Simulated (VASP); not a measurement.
ZrPbO3:

```xyz
5
Lattice="4.2089 0.0000 0.0000 0.0000 4.2089 0.0000 0.0000 0.0000 4.2089" Properties=species:S:1:pos:R:3 pbc="T T T"
Pb    2.1045    2.1045    2.1045
Zr    0.0000    0.0000    0.0000
O     0.0000    2.1045    0.0000
O     0.0000    0.0000    2.1045
O     2.1045    0.0000    0.0000
```

The cell is a database's computed one.

Base run:

```yaml
Program: VASP 6.6.1
Functional: HSE06
Potentials_or_basis: VASP PAW PBE potentials, release 64 (Pb_d, Zr_sv, O)
Cutoff: 520 eV
k_mesh: 4 × 4 × 4
Occupations: gaussian, width 0.02 eV
Spin: no spin polarisation
```

Its results: band gap on the k mesh 3.49 eV, direct; pressure -6.5 GPa.

Task: The run is repeated on the same cell with these changes: functional from HSE06 to HSE03. What comes out?

Result: Band gap on the k mesh 3.27 eV, indirect (least direct gap 3.28 eV); pressure -6.3 GPa.

Caveats: the PAW data sets were made with another functional, which shifts forces and pressure a little; spin-orbit coupling is left out, which as a rule narrows the gap of such compounds by several tenths of an eV.

Wall-clock times with 5 atoms in the input: HSE03 band structure, 32 min; HSE06 band structure, 33 min. They ran on 4 MPI ranks of Intel Xeon 6975P-C (Granite Rapids). Launch command: `mpirun -np 4 vasp_std > vasp.out`. Each time covers all that its run computed. The hosts were shared with other jobs, which can slow a run.
